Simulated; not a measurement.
The cell is LuAlO₃ (Pnma) from a database structure; cell and atoms were relaxed with r2SCAN. It is orthorhombic, Pnma (No. 62); conventional cell a = 5.329 Å, b = 7.307 Å, c = 5.094 Å, 9.92 Å³ an atom. Around Lu lie 8 O at 2.19–2.56 Å; around Al lie 6 O at 1.90–1.93 Å; around O lie 2 Al at 1.90 Å and 2 Lu at 2.19–2.25 Å; around O lie 2 Al at 1.90–1.93 Å and 3 Lu at 2.23–2.56 Å.

```
Lu Al O
1.0
     5.32906    0.00000    0.00000
     0.00000    7.30705    0.00000
     0.00000    0.00000    5.09369
Lu Al O
4 4 12
Cartesian
  4.9922 5.4803 0.0817
  2.3276 5.4803 2.4652
  3.0014 1.8268 2.6285
  0.3369 1.8268 5.0120
  2.6645 0.0000 0.0000
  2.6645 3.6535 0.0000
  0.0000 0.0000 2.5468
  0.0000 3.6535 2.5468
  2.5099 1.8268 0.4945
  1.0698 4.0216 1.0147
  1.0698 6.9390 1.0147
  3.7343 6.9390 1.5322
  3.7343 4.0216 1.5322
  5.1744 1.8268 2.0523
  0.1547 5.4803 3.0414
  1.5948 0.3681 3.5615
  1.5948 3.2854 3.5615
  4.2593 0.3681 4.0790
  4.2593 3.2854 4.0790
  2.8192 5.4803 4.5991
```

4 runs of the program on this cell differ in the functional (and in the settings that go with it). Levels are in eV from each run's valence top; v1 is the last filled band, c1 the first empty one.

Run A, mean stress +0.5 GPa (compression positive):
```
point     v4     v3     v2     v1    c1    c2
    Γ  -0.58  -0.10  -0.06   0.00  8.50  9.13
    X  -0.49  -0.49  -0.30  -0.30  9.44  9.44
    S  -0.35  -0.35  -0.35  -0.35  9.55  9.55
    Y  -0.35  -0.35  -0.30  -0.30  9.14  9.14
```

Run B, mean stress +0.4 GPa (compression positive):
```
point     v4     v3     v2     v1    c1    c2
    Γ  -0.57  -0.10  -0.07   0.00  7.76  8.37
    X  -0.48  -0.48  -0.30  -0.30  8.67  8.67
    S  -0.34  -0.34  -0.34  -0.34  8.78  8.78
    Y  -0.35  -0.35  -0.30  -0.30  8.37  8.37
```

Run C, mean stress 0.0 GPa (compression positive):
```
point     v4     v3     v2     v1    c1    c2
    Γ  -0.49  -0.05  -0.04   0.00  6.78  7.24
    X  -0.35  -0.35  -0.21  -0.21  7.44  7.44
    S  -0.23  -0.23  -0.23  -0.23  7.56  7.56
    Y  -0.27  -0.27  -0.21  -0.21  7.19  7.19
```

Run D, mean stress +6.4 GPa (compression positive):
```
point     v4     v3     v2     v1    c1    c2
    Γ  -0.50  -0.07  -0.05   0.00  5.94  6.58
    X  -0.37  -0.37  -0.22  -0.22  6.83  6.83
    S  -0.25  -0.25  -0.25  -0.25  6.93  6.93
    Y  -0.28  -0.28  -0.23  -0.23  6.55  6.55
```

**Question.** Match the runs to PBE, r2SCAN, HSE06, PBE0.

**Answer.** A is PBE0, B is HSE06, C is r2SCAN, D is PBE. In order of the gap: PBE 5.94, r2SCAN 6.78, HSE06 7.76, PBE0 8.50 eV. The stress vanishes for r2SCAN, which relaxed the cell.

Calculated for a static, non-magnetic cell.

The runs are scalar-relativistic, without spin-orbit coupling.

The stress of a hybrid is loosely converged in these runs.

The meshes of the hybrids are coarse, so their gaps aren't converged to the digits shown.

Wall-clock times with 20 atoms in the input: r2SCAN relaxation, 27 s; PBE relaxation, 34 s; r2SCAN single point, 40 s; PBE band structure, 41 s; PBE0 single point, 2.8 min; HSE06 single point, 3.7 min. They ran on one NVIDIA H100 GPU, with 2 threads of AMD EPYC 7R13 (Zen 3). Each time covers all that its run computed. The hosts were shared, and the program was a development build.
